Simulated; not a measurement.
SCF log, ScCuO2

We look at ScCuO2: a measured crystal structure (space group P6_3/mmc), with 8 atoms per cell. Source: COD entry 4000156; the sample's temperature and pressure aren't taken into account, and it need not be the stable phase.

Computed with an electronic-structure code, DFT, PBEsol+U, PAW, plane waves, scalar-relativistic.

Input:

```yaml
crystal:
  lattice:
    - [3.21460205, 0.0, 0.0]
    - [-1.60730103, 2.78392704, 0.0]
    - [0.0, 0.0, 11.3857]
  atoms:
    - { symbol: Cu, position: [0.33333333, 0.66666667, 0.25] }
    - { symbol: Cu, position: [0.66666667, 0.33333333, 0.75] }
    - { symbol: Sc, position: [0.0, 0.0, 0.5] }
    - { symbol: Sc, position: [0.0, 0.0, 0.0] }
    - { symbol: O, position: [0.33333333, 0.66666667, 0.08928] }
    - { symbol: O, position: [0.66666667, 0.33333333, 0.58928] }
    - { symbol: O, position: [0.33333333, 0.66666667, 0.41072] }
    - { symbol: O, position: [0.66666667, 0.33333333, 0.91072] }
hamiltonian:
  xc: pbesol
  pseudopotentials: { kind: paw }
  hubbard: { sites: [{ species: Cu, l: d, u_eff: 6.6 }] }
basis:
  ecutwfc: 420
kpoints:
  mp_grid: { grid: [7, 7, 2] }
scf:
  occupations: { method: fermi_dirac, width: 0.02 }
  lower_state_search: "off"
output:
  forces: true
  stress: true
magnetization:
  spin_polarized: true
```

What the program printed (shortened):

```
Cu: projections on atomic orbitals take those of the free atom [Ne] 3s2 3p6 3d10 4s1, of charge +0.00 (hamiltonian.pseudopotentials.projection_atoms); the dataset's partial waves leave at most 2.0e-6 of an orbital's norm unspanned inside its sphere
Sc: projections on atomic orbitals take those of the free atom [Ne] 3s2 3p6 3d1 4s2, of charge +0.00 (hamiltonian.pseudopotentials.projection_atoms); the dataset's partial waves leave at most 3.7e-7 of an orbital's norm unspanned inside its sphere
O: projections on atomic orbitals take those of the free atom [He] 2s2 2p4, of charge +0.00 (hamiltonian.pseudopotentials.projection_atoms); the dataset's partial waves leave at most 1.9e-8 of an orbital's norm unspanned inside its sphere
band count auto-derived: 52 (N_el = 84.0; filled up to band 42; 51 by the electrons, moments and atoms)
Pseudopotentials: kind: paw
Pseudopotential: Cu, paw, valence charge 19, recommended cutoff 420 eV (normal), Cu.paw
Pseudopotential: Sc, paw, valence charge 11, recommended cutoff 420 eV (normal), Sc.paw
Pseudopotential: O, paw, valence charge 6, recommended cutoff 420 eV (normal), O.paw
Functional definition: PBEsol
Crystal: 8 atoms, lattice volume = 101.893 Å³
Basis set: ecut = 420 eV, 2031 PW (Γ), exchange–correlation on 48×48×160 points (8 copies of the dense FFT grid, shifted against one another)
Bands: 52, of which v1, the nominal top of the filled ones, is band 42 counted from 1 (41 counted from 0)
Symmetry: 24 space group operations
Space group: P63/mmc (ITA 194), of the structure as read, at distance tolerance 4.7e-5 Å
k-points: 16 of 98
Non-local potential: Cu, projectors of the file, l = 0: 3, l = 1: 2, l = 2: 3, l = 3: 1
Non-local potential: Sc, projectors of the file, l = 0: 3, l = 1: 2, l = 2: 3, l = 3: 1
Non-local potential: O, projectors of the file, l = 0: 2, l = 1: 2, l = 2: 1
PAW frozen core: Cu, regenerated for the run's functional, and the local potential with it (the file was generated under x = pbe(κ = 0.804, μ = 0.2195149727645171), c = pbe(β = 0.06672455060314922))
PAW frozen core: Sc, regenerated for the run's functional, and the local potential with it (the file was generated under x = pbe(κ = 0.804, μ = 0.2195149727645171), c = pbe(β = 0.06672455060314922))
PAW frozen core: O, regenerated for the run's functional, and the local potential with it (the file was generated under x = pbe(κ = 0.804, μ = 0.2195149727645171), c = pbe(β = 0.06672455060314922))
Initial density: superposition of atomic densities (chi_scale 0.1, normalization cell, long waves kept (reshape's long-wave potential 0.15 eV rms))
Initial wavefunctions: pseudopotential atomic-orbital guess
Functional: x = pbesol(κ = 0.804, μ = 0.12345679012345678), c = pbesol(β = 0.046)
SCF iter   1: F=—  HF=-19651.195090 eV  |F-HF|=—  |Δ(HF+E_count)|=         —  Δρ=3.05e-2 (↑3.05e-2 ↓3.05e-2)  dr2=2.61e0  dr2_m=0.00e0  M=0.000 μB ∫|m|=0.000 μB  β_m=0.30  ethr=3.10e-3  ⟨swp⟩=5.9  Hψ=2521  notcnv=0
preconditioner: auto → Resta (q_TF=auto, 2.642 Å⁻¹)  ε∞=5.4  [insulator: Δε(μ)=3.381 eV  Ē_g=14.083 eV  σ=0.020 eV  W_gap=1.00  n_scr=38 (ndim 8)  ℏωp=29.4 eV  f_vac=0.000  D(μ)=0.00/eV (n_scr^D=0)  ε∞_Penn≈5.4]
spin=Collinear: Resta preconditioning applied to the charge; magnetization (m = ρ↑ − ρ↓) channel mixes plain (no charge-response kernel on spin).
SCF iter   2: F=—  HF=-19650.823288 eV  |F-HF|=—  |Δ(HF+E_count)|=   3.72e-1  Δρ=1.64e-2 (↑1.64e-2 ↓1.64e-2)  dr2=7.50e-1  dr2_m=0.00e0  M=0.000 μB ∫|m|=0.000 μB  β_m=0.30  ethr=3.10e-3  ⟨swp⟩=2.1  Hψ=1335  notcnv=0  defer=35
Mixer restart at iter 2: flushing history
SCF iter   3: F=—  HF=-19650.884782 eV  |F-HF|=—  |Δ(HF+E_count)|=         —  Δρ=1.11e-2 (↑1.11e-2 ↓1.11e-2)  dr2=3.50e-1  dr2_m=0.00e0  M=0.000 μB ∫|m|=0.000 μB  β_m=0.30  ethr=8.93e-4  ⟨swp⟩=2.0  Hψ=932  notcnv=0  defer=35
SCF iter   4: F=—  HF=-19650.930298 eV  |F-HF|=—  |Δ(HF+E_count)|=   4.55e-2  Δρ=8.57e-3 (↑8.57e-3 ↓8.57e-3)  dr2=2.03e-1  dr2_m=0.00e0  M=0.000 μB ∫|m|=0.000 μB  β_m=0.65  ethr=4.17e-4  ⟨swp⟩=2.0  Hψ=900  notcnv=0  defer=35
SCF iter   5: F=—  HF=-19651.021524 eV  |F-HF|=—  |Δ(HF+E_count)|=   9.12e-2  Δρ=1.80e-3 (↑1.80e-3 ↓1.80e-3)  dr2=8.89e-3  dr2_m=0.00e0  M=0.000 μB ∫|m|=0.000 μB  β_m=0.82  ethr=2.42e-4  ⟨swp⟩=2.1  Hψ=1275  notcnv=0  defer=35
SCF iter   6: F=—  HF=-19651.023284 eV  |F-HF|=—  |Δ(HF+E_count)|=   1.76e-3  Δρ=1.79e-3 (↑1.79e-3 ↓1.79e-3)  dr2=7.75e-3  dr2_m=0.00e0  M=0.000 μB ∫|m|=0.000 μB  β_m=0.62  ethr=1.06e-5  ⟨swp⟩=2.2  Hψ=1398  notcnv=0  defer=32
SCF iter   7: F=—  HF=-19651.021745 eV  |F-HF|=—  |Δ(HF+E_count)|=   1.54e-3  Δρ=3.29e-4 (↑3.29e-4 ↓3.29e-4)  dr2=3.71e-4  dr2_m=0.00e0  M=0.000 μB ∫|m|=0.000 μB  β_m=0.81  ethr=9.23e-6  ⟨swp⟩=2.0  Hψ=1292  notcnv=0  defer=32
SCF iter   8: F=—  HF=-19651.022049 eV  |F-HF|=—  |Δ(HF+E_count)|=   3.04e-4  Δρ=3.81e-4 (↑3.81e-4 ↓3.81e-4)  dr2=4.44e-4  dr2_m=0.00e0  M=0.000 μB ∫|m|=0.000 μB  β_m=0.83  ethr=4.42e-7  ⟨swp⟩=2.0  Hψ=1212  notcnv=0  defer=32
SCF iter   9: F=—  HF=-19651.022023 eV  |F-HF|=—  |Δ(HF+E_count)|=   2.62e-5  Δρ=1.47e-4 (↑1.47e-4 ↓1.47e-4)  dr2=7.48e-5  dr2_m=0.00e0  M=0.000 μB ∫|m|=0.000 μB  β_m=0.75  ethr=4.42e-7  ⟨swp⟩=2.0  Hψ=1214  notcnv=0  defer=32
SCF iter  10: F=—  HF=-19651.022033 eV  |F-HF|=—  |Δ(HF+E_count)|=   1.05e-5  Δρ=2.49e-5 (↑2.49e-5 ↓2.49e-5)  dr2=1.52e-6  dr2_m=0.00e0  M=0.000 μB ∫|m|=0.000 μB  β_m=0.87  ethr=8.90e-8  ⟨swp⟩=2.0  Hψ=1200  notcnv=0  defer=32
SCF iter  11: F=-19651.022035 eV  HF=-19651.022035 eV  |F-HF|=8.32e-9  |Δ(HF+E_count)|=   1.44e-6  Δρ=4.28e-6 (↑4.28e-6 ↓4.28e-6)  dr2=8.51e-8  dr2_m=0.00e0  M=0.000 μB ∫|m|=0.000 μB  ethr=1.19e-10  ⟨swp⟩=3.0  Hψ=2850  notcnv=0
SCF 1 converged in 11 iterations: F = -19651.022035 eV  dr2 = 8.51e-8
  greatest PAW one-centre occupation: 1.000 electrons in one spin orbital (limit 2), on the Cu atom at site 1 (counted from 0), in its partial waves of l = 0
SCF converged after 11 iterations
Magnetization: 0.0000 μB (42.0000 up, 42.0000 down)
Absolute magnetization: 0.0000 μB (∫|ρ↑−ρ↓|)
Spin contamination: 0.0000 ħ² per cell (⟨S²⟩ above its minimum at these occupations)
Per-site moments (μB) at R_I (Å): [(0.0, 0.7548), (0.0, 0.7548), (0.0, 0.8728), (0.0, 0.8728), (0.0, 0.7548), (0.0, 0.7548), (0.0, 0.7548), (0.0, 0.7548)]
Free energy (F): -19651.022035 eV
Harris-Foulkes:  -19651.022035 eV  (|F-HF|=8.32e-9)
Internal energy: -19651.022035 eV  (E = F + TS)
E sigma→0 (E₀):  -19651.022035 eV
Fermi energy:    9.898041 eV
--- Per-component energies (eV) ---
  E_band       = -1298.037686
  E_kinetic    = 1827.549136
  E_local      = -13226.430337  (includes V_loc(G=0)·N_el)
  E_nonlocal   = 1160.517051
  E_hartree    = 5584.369472
  E_xc         = -675.662040
  E_vxc        = -861.274737  (∫ρ·V_xc dr)
  E_hubbard    = 1.386724  (on-site DFT+U / exact-exchange correction)
  E_vhub       = -61.701535  (the Hubbard potential's part of the band-sum identity)
  E_paw        = -5743.440480  (= ΣΔE_a)
  E_vpaw       = -1305.462905  (= ΣTr[D̂ρ^β])
  E_aug_tail   = 0.010247  (compensation charges beyond the density's cutoff)
  E_ewald      = -8580.133413
  E_core_change = 0.811606  (= ΣΔE_core)
  E_smearing   = -0.000000  (= −TS)
  E_closure    = -0.000000  (closes the sum)
  Σ components = -19651.022035   (vs F -19651.022035, Δ=0.00e0)
--- Forces (eV/Å), atoms counted from 1 ---
  atom   1  Cu    -0.00000000    -0.00000000     0.00000000
  atom   2  Cu     0.00000000     0.00000000     0.00000000
  atom   3  Sc    -0.00000000     0.00000000     0.00000000
  atom   4  Sc    -0.00000000    -0.00000000     0.00000000
  atom   5  O      0.00000000    -0.00000000    -0.42954056
  atom   6  O     -0.00000000     0.00000000    -0.42954056
  atom   7  O      0.00000000    -0.00000000     0.42954056
  atom   8  O     -0.00000000     0.00000000     0.42954056
  max |Σ_I F_I| component: 1.11e-16 eV/Å
--- Stress (GPa, compression-positive) ---
       -2.134087       0.000000       0.000000
       -0.000000      -2.134087       0.000000
        0.000000       0.000000       2.053744
  P = ⅓ Tr σ = -0.7381 GPa (-7.381 kbar)
```

The run took 3.7 s on 2 threads of Arm Neoverse V2, with other jobs on the host, peak memory 0.53 GiB.
